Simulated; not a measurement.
# Relaxing Li₂H₂Pd

Theory: DFT PBE, scalar-relativistic, plane waves, PAW. Cutoff 420 eV, Γ-centred k mesh, Gaussian smearing, no spin polarisation in the final step.

This is the end of a relaxation of cell and atoms.

```yaml
crystal:
  lattice:
    - [-1.55865, 1.55865, 5.14572]
    - [1.55865, -1.55865, 5.14572]
    - [1.55865, 1.55865, -5.14572]
  atoms:
    - { symbol: Li, position: [0.64585, 0.64585, 0.00000] }
    - { symbol: Li, position: [0.35415, 0.35415, 0.00000] }
    - { symbol: H, position: [0.83660, 0.83660, 0.00000] }
    - { symbol: H, position: [0.16340, 0.16340, 0.00000] }
    - { symbol: Pd, position: [0.00000, 0.00000, 0.00000] }
```

Formation energies are uncorrected and refer to the elements' standard structures at the same level (H₂ as a molecule).

(1) What space group does it have?

(2) How far does it lie from the elements in energy?

(3) Is it a metal?

Answers

(1) I4/mmm (No. 139). Conventional cell: a = 3.117 Å, c = 10.291 Å. Li has 1 H at 1.96 Å and 4 H at 2.21 Å; around H lie 1 Pd at 1.68 Å, 1 Li at 1.96 Å and 4 Li at 2.21 Å; Pd is coordinated by 2 H at 1.68 Å.

(2) -0.44 eV/atom.

(3) Yes, bands cross the Fermi level on the 18×18×18 mesh.

The final run used a 18×18×18 mesh on its 5-atom cell and 0.10 eV smearing. For metals, differences of a few meV/atom aren't resolved.

Cost: 2 runs of about 2.1 core-minutes in all, on Arm Neoverse V1 (shared hosts).